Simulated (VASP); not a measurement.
Wanted: the native input for a VASP 6.6.1 run.

| Property | Result |
| --- | --- |
| Task | band structure |
| Functional | LDA |
| Potentials or basis | VASP PAW LDA potentials, release 64 (Cu, O, Cr_pv) |
| Cutoff | 520 eV |
| k mesh | 10 × 10 × 1 |
| Occupations | gaussian, width 0.1 eV |
| Spin | collinear spin, antiferromagnetic start |
| Starting moments | [0.6, -0.6, 0.0, 0.0, 3.0] μB |
| Hubbard terms | Cr d U = 8 eV, Cu d U = 3 eV |
| Dipole correction | yes |
| Further INCAR settings | ALGO = Normal; EDIFF = 1e-06 |

Slab: CrCu2O2, a slab with vacuum.

```
Cu O Cr
1.0
     2.97340    0.00000    0.00000
    -1.48670    2.57504    0.00000
     0.00000    0.00000   20.70000
Cu O Cr
2 2 1
Direct
  0.66667 0.33333 0.36232
  0.33333 0.66667 0.63768
  0.66667 0.33333 0.45147
  0.33333 0.66667 0.54853
  0.00000 0.00000 0.50000
```

The cell isn't the ideal one: the (0 0 1) slab of CrCuO2, cut from the database cell, not relaxed.

The input as run:

POSCAR

```
CrCu2O2
1.0
    2.9734000279      0.0000000000      0.0000000000
   -1.4867000139      2.5750399597      0.0000000000
    0.0000000000      0.0000000000     20.7000000000
Cu O Cr
2 2 1
Direct
    0.6666666667      0.3333333333      0.3623188406
    0.3333333333      0.6666666667      0.6376811594
    0.6666666666      0.3333333333      0.4514701449
    0.3333333333      0.6666666667      0.5485298551
    0.0000000000      0.0000000000      0.5000000000
```

INCAR.step1

```
PREC = Accurate ; ENCUT = 520
EDIFF = 1E-6 ; ISMEAR = 0
SIGMA = 0.1 ; LREAL = False
LASPH = True ; NELM = 100
ALGO = Normal ; ISIF = 2
LWAVE = False ; LCHARG = True
ISPIN = 2 ; MAGMOM = 0.6 -0.6 0 0 3
LORBIT = 11 ; LMAXMIX = 4
LDAU = True ; LDAUTYPE = 2
LDAUL = 2 -1 2 ; LDAUU = 3 0 8
LDAUJ = 0 0 0 ; LDAUPRINT = 1
LDIPOL = True ; IDIPOL = 3
DIPOL = 0.5 0.5 0.500
```

KPOINTS.step1

```
Automatic mesh
0
Gamma
  10 10 1
```

INCAR.step2

```
PREC = Accurate ; ENCUT = 520
EDIFF = 1E-6 ; ISMEAR = 0
SIGMA = 0.05 ; LREAL = False
LASPH = True ; NELM = 100
ALGO = Normal ; ISIF = 2
LWAVE = False ; LCHARG = False
ISPIN = 2 ; MAGMOM = 0.6 -0.6 0 0 3
LORBIT = 11 ; LMAXMIX = 4
LDAU = True ; LDAUTYPE = 2
LDAUL = 2 -1 2 ; LDAUU = 3 0 8
LDAUJ = 0 0 0 ; LDAUPRINT = 1
LDIPOL = True ; IDIPOL = 3
DIPOL = 0.5 0.5 0.500 ; ICHARG = 11
```

KPOINTS.step2

```
path GMKGALHA,LM,KH
15
line-mode
reciprocal
 0.0000000000  0.0000000000  0.0000000000  G
 0.5000000000  0.0000000000  0.0000000000  M

 0.5000000000  0.0000000000  0.0000000000  M
 0.3333333333  0.3333333333  0.0000000000  K

 0.3333333333  0.3333333333  0.0000000000  K
 0.0000000000  0.0000000000  0.0000000000  G

 0.0000000000  0.0000000000  0.0000000000  G
 0.0000000000  0.0000000000  0.5000000000  A

 0.0000000000  0.0000000000  0.5000000000  A
 0.5000000000  0.0000000000  0.5000000000  L

 0.5000000000  0.0000000000  0.5000000000  L
 0.3333333333  0.3333333333  0.5000000000  H

 0.3333333333  0.3333333333  0.5000000000  H
 0.0000000000  0.0000000000  0.5000000000  A

 0.5000000000  0.0000000000  0.5000000000  L
 0.5000000000  0.0000000000  0.0000000000  M

 0.3333333333  0.3333333333  0.0000000000  K
 0.3333333333  0.3333333333  0.5000000000  H
```

Potentials or basis: VASP PAW LDA potentials, release 64 (Cu, O, Cr_pv).

Launch:

```sh
$ cat potpaw_LDA.64/Cu/POTCAR potpaw_LDA.64/O/POTCAR potpaw_LDA.64/Cr_pv/POTCAR > POTCAR
$ cp INCAR.step1 INCAR
$ cp KPOINTS.step1 KPOINTS
$ mpirun -np 1 vasp_std > vasp.out
$ cp INCAR.step2 INCAR
$ cp KPOINTS.step2 KPOINTS
$ mpirun -np 1 vasp_std > vasp.out
```

It gave:

```
Band gap along the path : none (metal or under the smearing width)
Net moment              : 2.81 μB per cell
```

Caveat: the log is that of the step along the path at fixed density, whose energy, stress, charges and moments have no meaning.

Run time: 12 min on 1 thread of Intel(R) Xeon(R) Platinum 8559C (Emerald Rapids) (shared host), peak memory 0.94 GiB.
